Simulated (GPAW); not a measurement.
# PrBi (Pm-3m) in GPAW: settings compared, part 2 of 2

GPAW 26.7.0. The steps go on from the part before.

### Step 3. Single point, LDA, collinear spin, ferromagnetic start

run.py

```python
from ase import Atoms
from ase.dft.bandgap import bandgap
from ase.io import write
from ase.units import GPa
from gpaw import GPAW, PW

atoms = Atoms(['Bi', 'Pr'],
              cell=[[4.010419, 0.0, 0.0],
                    [0.0, 4.010419, 0.0],
                    [0.0, 0.0, 4.010419]],
              scaled_positions=[[0.0, 0.0, 0.0],
                                [0.5, 0.5, 0.5]],
              pbc=True)
atoms.set_initial_magnetic_moments([0.0, 2.0])

calc = GPAW(mode=PW(800),
            xc='LDA',
            kpts={'size': (7, 7, 7), 'gamma': True},
            occupations={'name': 'methfessel-paxton', 'order': 0, 'width': 0.1},
            nbands=28,
            convergence={'density': 1e-05, 'energy': 1e-05},
            maxiter=150,
            txt='gpaw.txt')
atoms.calc = calc
energy = atoms.get_potential_energy()
forces = atoms.get_forces()
stress = atoms.get_stress()
calc.write('gs.gpw')
write('result.traj', atoms)
print(f'Energy: {energy:.6f} eV')
print('Forces (eV/A):')
print(forces.round(4))
print('Stress (GPa):', (stress / GPa).round(3))
print('Moments:', calc.get_magnetic_moments().round(3))
print('Fermi level:', round(calc.get_fermi_level(), 4), 'eV')
print(f'Gap: {bandgap(calc)[0]:.4f} eV, direct: {bandgap(calc, direct=True)[0]:.4f} eV')
```

Potentials or basis: the program's PAW data sets (release 1.2.1) made for this functional, pw.

Started as:

```bash
$ OMP_NUM_THREADS=1 python run.py
```

gpaw.txt:

```text
__  _  _
 | _ |_)|_||  |
 |__||  | ||/\| - 26.7.0

Input parameters:
  mode=PW(ecut=800.0),
  convergence={'density': 1e-05, 'energy': 1e-05},
  kpts=MonkhorstPack(size=(7, 7, 7), gamma=True),
  maxiter=150,
  nbands=28,
  occupations=Occupations(name='methfessel-paxton', order=0, width=0.1),
  xc=XC(name='LDA')

Diagonalizing LCAO Hamiltonian
Converting LCAO to pw mode
   .---------.
  /|         |
 * |         |
 | |   Pr    |
 | |         |
 | .---------.
 |/         /
 Bi--------*

Atoms  # Å, Bohr magnetons
|   | symbol |        x |        y |        z |    initial magnetic moments |
|---|--------|----------|----------|----------|-----------------------------|
| 0 |     Bi | 0.000000 | 0.000000 | 0.000000 | ( 0.0000,  0.0000,  0.0000) |
| 1 |     Pr | 2.005209 | 2.005209 | 2.005209 | ( 0.0000,  0.0000,  2.0000) |

Unit cell  # Å
| periodic |        x |        y |        z |  lengths |    angles |
|----------|----------|----------|----------|----------|-----------|
|      yes | 4.010419 | 0.000000 | 0.000000 | 4.010419 | 90.000000 |
|      yes | 0.000000 | 4.010419 | 0.000000 | 4.010419 | 90.000000 |
|      yes | 0.000000 | 0.000000 | 4.010419 | 4.010419 | 90.000000 |

Number of symmetries: 48
Symmetry operations  # r_c * U_cc + t_c -> r_c
|    | kind |            matrix            |
|----|------|------------------------------|
|  0 |  E   |  1, 0, 0,  0, 1, 0,  0, 0, 1 |
|  1 |  σ   |  1, 0, 0,  0, 1, 0,  0, 0,-1 |
|  2 |  σ   |  1, 0, 0,  0, 0, 1,  0, 1, 0 |
|  3 |  C4  |  1, 0, 0,  0, 0, 1,  0,-1, 0 |
|  4 |  C4  |  1, 0, 0,  0, 0,-1,  0, 1, 0 |
|  5 |  σ   |  1, 0, 0,  0, 0,-1,  0,-1, 0 |
|  6 |  σ   |  1, 0, 0,  0,-1, 0,  0, 0, 1 |
|  7 |  C2  |  1, 0, 0,  0,-1, 0,  0, 0,-1 |
|  8 |  σ   |  0, 1, 0,  1, 0, 0,  0, 0, 1 |
|  9 |  C2  |  0, 1, 0,  1, 0, 0,  0, 0,-1 |
| 10 |  C3  |  0, 1, 0,  0, 0, 1,  1, 0, 0 |
| 11 |  S6  |  0, 1, 0,  0, 0, 1, -1, 0, 0 |
| 12 |  S6  |  0, 1, 0,  0, 0,-1,  1, 0, 0 |
| 13 |  C3  |  0, 1, 0,  0, 0,-1, -1, 0, 0 |
| 14 |  C4  |  0, 1, 0, -1, 0, 0,  0, 0, 1 |
| 15 |  S4  |  0, 1, 0, -1, 0, 0,  0, 0,-1 |
| 16 |  C3  |  0, 0, 1,  1, 0, 0,  0, 1, 0 |
| 17 |  S6  |  0, 0, 1,  1, 0, 0,  0,-1, 0 |
| 18 |  σ   |  0, 0, 1,  0, 1, 0,  1, 0, 0 |
| 19 |  C4  |  0, 0, 1,  0, 1, 0, -1, 0, 0 |
| 20 |  C2  |  0, 0, 1,  0,-1, 0,  1, 0, 0 |
| 21 |  S4  |  0, 0, 1,  0,-1, 0, -1, 0, 0 |
| 22 |  S6  |  0, 0, 1, -1, 0, 0,  0, 1, 0 |
| 23 |  C3  |  0, 0, 1, -1, 0, 0,  0,-1, 0 |
| 24 |  S6  |  0, 0,-1,  1, 0, 0,  0, 1, 0 |
| 25 |  C3  |  0, 0,-1,  1, 0, 0,  0,-1, 0 |
| 26 |  C4  |  0, 0,-1,  0, 1, 0,  1, 0, 0 |
| 27 |  σ   |  0, 0,-1,  0, 1, 0, -1, 0, 0 |
| 28 |  S4  |  0, 0,-1,  0,-1, 0,  1, 0, 0 |
| 29 |  C2  |  0, 0,-1,  0,-1, 0, -1, 0, 0 |
| 30 |  C3  |  0, 0,-1, -1, 0, 0,  0, 1, 0 |
| 31 |  S6  |  0, 0,-1, -1, 0, 0,  0,-1, 0 |
| 32 |  C4  |  0,-1, 0,  1, 0, 0,  0, 0, 1 |
| 33 |  S4  |  0,-1, 0,  1, 0, 0,  0, 0,-1 |
| 34 |  S6  |  0,-1, 0,  0, 0, 1,  1, 0, 0 |
| 35 |  C3  |  0,-1, 0,  0, 0, 1, -1, 0, 0 |
| 36 |  C3  |  0,-1, 0,  0, 0,-1,  1, 0, 0 |
| 37 |  S6  |  0,-1, 0,  0, 0,-1, -1, 0, 0 |
| 38 |  σ   |  0,-1, 0, -1, 0, 0,  0, 0, 1 |
| 39 |  C2  |  0,-1, 0, -1, 0, 0,  0, 0,-1 |
| 40 |  σ   | -1, 0, 0,  0, 1, 0,  0, 0, 1 |
| 41 |  C2  | -1, 0, 0,  0, 1, 0,  0, 0,-1 |
| 42 |  C2  | -1, 0, 0,  0, 0, 1,  0, 1, 0 |
| 43 |  S4  | -1, 0, 0,  0, 0, 1,  0,-1, 0 |
| 44 |  S4  | -1, 0, 0,  0, 0,-1,  0, 1, 0 |
| 45 |  C2  | -1, 0, 0,  0, 0,-1,  0,-1, 0 |
| 46 |  C2  | -1, 0, 0,  0,-1, 0,  0, 0, 1 |
| 47 |  i   | -1, 0, 0,  0,-1, 0,  0, 0,-1 |

BZ-sampling:
  Number of BZ points: 343
  Number of IBZ points: 20

  Monkhorst-Pack size: [7, 7, 7]
  Monkhorst-Pack shift: [0, 0, 0]

K-points  # in reciprocal-cell coordinates
|     |                                coordinates |     weight |
|-----|--------------------------------------------|------------|
|   0 | (  0.00000000,   0.00000000,   0.00000000) | 0.00291545 |
|   1 | (  0.14285714,   0.00000000,   0.00000000) | 0.01749271 |
|   2 | (  0.14285714,   0.14285714,   0.00000000) | 0.03498542 |
|   3 | (  0.14285714,   0.14285714,   0.14285714) | 0.02332362 |
|   4 | (  0.28571429,   0.00000000,   0.00000000) | 0.01749271 |
|   5 | (  0.28571429,   0.14285714,   0.00000000) | 0.06997085 |
|   6 | (  0.28571429,   0.14285714,   0.14285714) | 0.06997085 |
|   7 | (  0.28571429,   0.28571429,   0.00000000) | 0.03498542 |
|   8 | (  0.28571429,   0.28571429,   0.14285714) | 0.06997085 |
|   9 | (  0.28571429,   0.28571429,   0.28571429) | 0.02332362 |
| ... |                                            |            |
|  19 | (  0.42857143,   0.42857143,   0.42857143) | 0.02332362 |

Plane wave coefficients: 3335
Cutoff: 800.0 eV

Spin-components: 2 (collinear spins)
Bands:           28
Projectors:      14
Spin-degeneracy: 1
Datatype:        complex128

Parallelization:
  kpt:    1
  domain: 1
  band:   1

Density:
  Valence electrons: 28.0
  Components: 2
  Grid points: [27 27 27]
  Charge: 0.0  # |e|

Potential:
  Grid points: [27 27 27]

species:
  Bi:
    name:    Bismuth
    Z:       83.0
    valence: 15
    core:    68
    charge:  0.0  # [|e|]
    compensation charges:
      type: gauss
      rc: 0.38  # [Å]
      lmax: 2
    cutoffs:
      filter: 2.23  # [Å]
      core: 2.33  # [Å]
    projectors
    | kind |    occ | energy [eV] | rcut [Å] |
    |------|--------|-------------|----------|
    |   6s |  2.000 |     -14.665 |    1.286 |
    |   6p |  3.000 |      -4.777 |    1.275 |
    |   5d | 10.000 |     -27.225 |    1.349 |
    |    s |        |      12.546 |    1.286 |
    |    p |        |      22.434 |    1.275 |
    |    d |        |      -0.013 |    1.349 |

    Using partial waves for Bi as LCAO basis

  Pr:
    name:    Praseodymium
    Z:       59.0
    valence: 13
    core:    46
    charge:  0.0  # [|e|]
    compensation charges:
      type: gauss
      rc: 0.35  # [Å]
      lmax: 2
    cutoffs:
      filter: 1.17  # [Å]
      core: 2.12  # [Å]
    projectors
    | kind |    occ | energy [eV] | rcut [Å] |
    |------|--------|-------------|----------|
    |   5s |  2.000 |     -39.136 |    1.164 |
    |   6s |  2.000 |      -3.591 |    1.164 |
    |   5p |  6.000 |     -21.539 |    1.164 |
    |   6p |  0.000 |      -1.289 |    1.164 |
    |   5d |  0.000 |      -2.154 |    1.164 |
    |   4f |  3.000 |      -1.429 |    1.164 |
    |    d |        |      25.057 |    1.164 |
    |    f |        |      25.783 |    1.164 |

    Using partial waves for Pr as LCAO basis

Reference energy: -835714.881236  # eV

eigensolver:
  PPCG
  Converge bands: occupied
  niter=2

density mixing:
  MSR1-Mixer
  Pratt-step length: 0.05
  Maximum mixing coefficient: 0.75
  Old densities: 10
  SVD Regularization: 0.005
  Good broyden scale: 1.0
  Trust region scale: 1.0
  Backstep threshold: 4.0
  History deletion threshold: 6.0
  Fourier metric: weight=20.0, sigma=0.015

occupation numbers:
  Methfessel-Paxton:
    width: 0.1000  # eV
    order: 0

poisson solver:
  ecut: 6400.0  # eV

xc functional:
  name: None

convergence criteria:
- Maximum integral of absolute [dens]ity change: 1e-05 electrons / valence electron
- Maximum [total energy] change in last 3 cyles: 1e-05 eV / valence electron
- Maximum integral of absolute [eigenst]ate change: 4e-08 eV^2 / valence electron
maximum number of iterations: 150

SCF iterations
|iter     | |      energy | eigst |  dens |  magmom |
|---------|-|-------------|-------|-------|---------|
|iter:   1| |  -22.325232 | -0.24 |       |  +2.0031|
|iter:   2| |  -17.428784 | -1.82 | -0.61 |  +1.9086|
|iter:   3| |  -74.995949 | +0.77 | -0.66 |  +0.9602|
|iter:   4| |  -14.197449 | -0.14 | -0.14 |  +1.3243|
|iter:   5| |  -12.923476 | -0.92 | -0.60 |  +1.6625|
|iter:   6| |  -12.468486 | -1.95 | -1.04 |  +1.6061|
|iter:   7| |  -12.441987 | -2.87 | -1.17 |  +1.6531|
|iter:   8| |  -12.427814 | -4.26 | -1.30 |  +1.6521|
|iter:   9| |  -12.412853 | -3.05 | -1.33 |  +1.7148|
|iter:  10| |  -12.453281 | -3.78 | -1.37 |  +1.7718|
|iter:  11| |  -12.437669 | -3.91 | -1.25 |  +1.8558|
|iter:  12| |  -12.456068 | -2.75 | -1.38 |  +2.1134|
|iter:  13| |  -12.444575 | -3.24 | -1.79 |  +2.1675|
|iter:  14| |  -12.451231 | -3.50 | -1.76 |  +2.2919|
|iter:  15| |  -12.447378 | -4.06 | -2.08 |  +2.3967|
|iter:  16| |  -12.447484 | -5.40 | -2.45 |  +2.3888|
|iter:  17| |  -12.447537c| -5.90 | -2.76 |  +2.3861|
|iter:  18| |  -12.447557c| -5.82 | -2.97 |  +2.3827|
|iter:  19| |  -12.447605c| -6.17 | -3.19 |  +2.3793|
|iter:  20| |  -12.447596c| -7.83c| -3.98 |  +2.3787|
|iter:  21| |  -12.447595c| -7.71c| -4.16 |  +2.3780|
|iter:  22| |  -12.447588c| -8.01c| -4.82 |  +2.3779|
|iter:  23| |  -12.447590c| -8.93c| -5.46c|  +2.3779|

Converged in 23 steps
Energy contributions relative to reference atoms: (reference = -835714.881236)

Energy contributions:
  Kinetic:         -32.501843
  Coulomb:          25.453912
  Zero:              0.436121
  External:          0.000000
  Xc:               -5.775512
  Entropy:          -0.120534
  Spinorbit:         0.000000
  ----------------------------
  Free energy:     -12.507857
  Extrapolated:    -12.447590

dipole moment: (-15.642932, -15.642932, -15.642932)  # |e|*Ang

Total magnetic moment: (0.000000, 0.000000, 2.377919)

Local magnetic moments
|        x |        y |         z |
|----------|----------|-----------|
| 0.000000 | 0.000000 | -0.038961 |  # Bi   0
| 0.000000 | 0.000000 |  2.147014 |  # Pr   1

Fermi level: 8.498
Eigenvalues  # (at kpt = [0.000, 0.000, 0.000])
| band index |      eig [eV] | occ [0-1] |      eig [eV] | occ [0-1] |
|------------|---------------|-----------|---------------|-----------|
|          0 |       -27.762 |     1.000 |       -26.736 |     1.000 |
|        ... |               |           |               |           |
|          7 |        -9.577 |     1.000 |        -8.760 |     1.000 |
|          8 |        -9.577 |     1.000 |        -8.760 |     1.000 |
|          9 |        -2.635 |     1.000 |        -2.627 |     1.000 |
|         10 |         7.982 |     1.000 |         8.352 |     0.981 |
|         11 |         7.982 |     1.000 |         8.352 |     0.981 |
|         12 |         8.154 |     1.000 |         8.813 |     0.000 |
[... 8 lines left out ...]
|         21 |         9.765 |     0.000 |        10.634 |     0.000 |
|         22 |        10.712 |     0.000 |        10.973 |     0.000 |
|        ... |               |           |               |           |
|         27 |        17.625 |     0.000 |        17.806 |     0.000 |

No gap
No difference between direct/indirect transitions

Forces  # eV/Ang
|        x |        y |       z |
|----------|----------|---------|
|  0.00000 |  0.00000 | 0.00000 |  # Bi   0
| -0.00000 | -0.00000 | 0.00000 |  # Pr   1

Stress tensor  # eV/Ang^3
|        x |        y |        z |
|----------|----------|----------|
| 0.032964 | 0.000000 | 0.000000 |
| 0.000000 | 0.032964 | 0.000000 |
| 0.000000 | 0.000000 | 0.032964 |

# Writing to gs.gpw (mode='')
```

It took 2 min on 1 thread of Arm Neoverse V2, shared host; peak memory 0.26 GiB.

What came out:

* Free energy: -12.5079 eV
* Pressure: -5.3 GPa
* Band gap on the k mesh: none (metal or under the smearing width)
* Net moment: 2.38 μB per cell
* Site moments: Bi -0.04; Pr +2.15 μB

Caveat: one-centre terms of the f shell are cut off; the magnetic or orbital state may not be the lowest; spin-orbit coupling is left out, which moves the levels of the heavy elements; without U or exact exchange the f levels are misplaced, which can close gaps and shift moments and volumes.
